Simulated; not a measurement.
A plane-wave DFT run (scalar-relativistic PAW potentials unless the input names others): input and command.

```yaml
crystal:
  lattice:
    - [3.9007739658, 0.0, 0.0]
    - [-1.9503869829, 3.3781693488, 0.0]
    - [0.0, 0.0, 6.4246199869]
  atoms:
    - { symbol: Ca, position: [0.3333333333, 0.6666666667, 0.25] }
    - { symbol: Ca, position: [0.6666666667, 0.3333333333, 0.75] }
basis:
  ecutwfc: "50 eV"
kpoints:
  mp_grid: { grid: [12, 12, 8] }
hamiltonian:
  xc: pbe
scf:
  occupations: { method: gaussian, width: 0.1 }
  max_iter: 80
output:
  forces: true
  eigenvalues: true
  stress: true
```

```bash
dft run input.yaml --threads 1 --pin off --max-ram 1331MiB --backend cpu --events-out ev --progress --plain --runs-dir out
```

Abridged log:
```
Pseudopotentials: kind: paw
Pseudopotential: Ca, paw, valence charge 10, recommended cutoff 420 eV (normal)
Functional definition: PBE
Crystal: 2 atoms, lattice volume = 84.660 Å³
Basis set: ecut = 50 eV, 67 PW (Γ), exchange–correlation on 18×18×30 points (8 copies of the dense FFT grid, shifted against one another)
Bands: 14, of which v1, the nominal top of the filled ones, is band 10 counted from 1 (9 counted from 0)
Symmetry: 24 space group operations
Space group: P63/mmc (ITA 194), of the structure as read, at distance tolerance 4.4e-5 Å
k-points: 95 of 1152
Initial density: superposition of atomic densities (neutral atoms: chi_scale 0, normalization atom), corrected by the library's trained network
Initial wavefunctions: pseudopotential atomic-orbital guess
Functional: x = pbe(κ = 0.804, μ = 0.21951497), c = pbe(β = 0.06672455)
SCF iter   1: F=—  HF=-3383.561335 eV  |F-HF|=—  |Δ(HF+E_count)|=         —  Δρ=5.24e-1  dr2=2.00e2  ethr=1.77e-3  ⟨swp⟩=4.0  Hψ=6138  notcnv=0
SCF iter   2: F=—  HF=-3308.045174 eV  |F-HF|=—  |Δ(HF+E_count)|=    7.55e1  Δρ=3.23e-1  dr2=8.20e1  ethr=1.77e-3  ⟨swp⟩=3.0  Hψ=3854  notcnv=0  defer=2
SCF iter   3: F=—  HF=-3249.449822 eV  |F-HF|=—  |Δ(HF+E_count)|=    5.86e1  Δρ=4.01e-2  dr2=2.67e0  ethr=1.77e-3  ⟨swp⟩=3.1  Hψ=3660  notcnv=0  defer=1
SCF iter   4: F=—  HF=-3247.928149 eV  |F-HF|=—  |Δ(HF+E_count)|=    1.52e0  Δρ=1.17e-2  dr2=8.78e-2  ethr=1.77e-3  ⟨swp⟩=2.1  Hψ=2894  notcnv=0  defer=1
SCF iter   5: F=—  HF=-3247.927394 eV  |F-HF|=—  |Δ(HF+E_count)|=   7.55e-4  Δρ=2.36e-3  dr2=8.35e-3  ethr=4.39e-4  ⟨swp⟩=1.1  Hψ=1416  notcnv=0  defer=1
SCF iter   6: F=—  HF=-3247.927406 eV  |F-HF|=—  |Δ(HF+E_count)|=   1.18e-5  Δρ=3.44e-4  dr2=1.22e-4  ethr=4.17e-5  ⟨swp⟩=1.6  Hψ=1756  notcnv=0  defer=1
SCF iter   7: F=—  HF=-3247.927557 eV  |F-HF|=—  |Δ(HF+E_count)|=   1.51e-4  Δρ=6.86e-5  dr2=5.27e-6  ethr=6.10e-7  ⟨swp⟩=2.1  Hψ=1584  notcnv=0  defer=1
SCF iter   8: F=—  HF=-3247.878205 eV  |F-HF|=—  |Δ(HF+E_count)|=   4.94e-2  Δρ=3.06e-5  dr2=8.13e-7  ethr=2.63e-8  ⟨swp⟩=2.7  Hψ=2414  notcnv=0  defer=1
SCF iter   9: F=—  HF=-3247.878206 eV  |F-HF|=—  |Δ(HF+E_count)|=   5.68e-7  Δρ=1.11e-5  dr2=1.56e-7  ethr=4.06e-9  ⟨swp⟩=1.7  Hψ=1415  notcnv=0  defer=1
SCF iter  10: F=-3247.878206 eV  HF=-3247.878206 eV  |F-HF|=1.40e-9  |Δ(HF+E_count)|=   6.84e-8  Δρ=1.83e-6  dr2=5.93e-9  ethr=5.00e-10  ⟨swp⟩=5.3  Hψ=5796  notcnv=0
SCF 1 converged in 10 iterations: F = -3247.878206 eV  dr2 = 5.93e-9
SCF converged after 10 iterations
Free energy (F): -3247.878206 eV
Harris-Foulkes:  -3247.878206 eV  (|F-HF|=1.40e-9)
Internal energy: -3247.872180 eV  (E = F + TS)
E sigma→0 (E₀):  -3247.875193 eV
Entropy (-TS):   -0.006025 eV (-3.013 meV/atom)
Fermi energy:    8.822821 eV
--- Forces (eV/Å), atoms counted from 1 ---
  atom   1  Ca     0.00000000     0.00000000     0.00000000
  atom   2  Ca     0.00000000     0.00000000     0.00000000
--- Stress (GPa, compression-positive) ---
       -6.772017       0.000000       0.000000
        0.000000      -6.772017       0.000000
        0.000000       0.000000      -8.344326
  P = ⅓ Tr σ = -7.2961 GPa (-72.961 kbar)
```

What is wrong with this input?

The fault is a cutoff far too low (basis.ecutwfc: 420 → "50 eV", the first being the value of the sound run). Setting it back cures it. The log, from which this was withheld above, says: «Warning: basis.ecutwfc = 50 eV is below the records' recommended 420 eV, and the density's cutoff is lower with it unless basis.ecutrho_ratio is high enough to keep the records' density cutoff: compare with a run at a higher cutoff» The run converged all the same, with an energy at zero smearing 192.9 eV/atom above the reference's, pressure -7.30 GPa, largest force 0.000 eV/Å, no gap on the mesh, so convergence alone doesn't show that an input is right. A reference run on usual settings, whose relaxation ended at this geometry, converged, and the end of its own relaxation has pressure 0.01 GPa, largest force 0.000 eV/Å, no gap on the mesh.

Time and hardware: of two timed runs behind this (inputs of 2 atoms), the shorter needed 1.4 s of wall time and the longer 22 s, on one thread (processor not recorded). Of these: PBE cell relaxation, 22 s. The program was a development build.
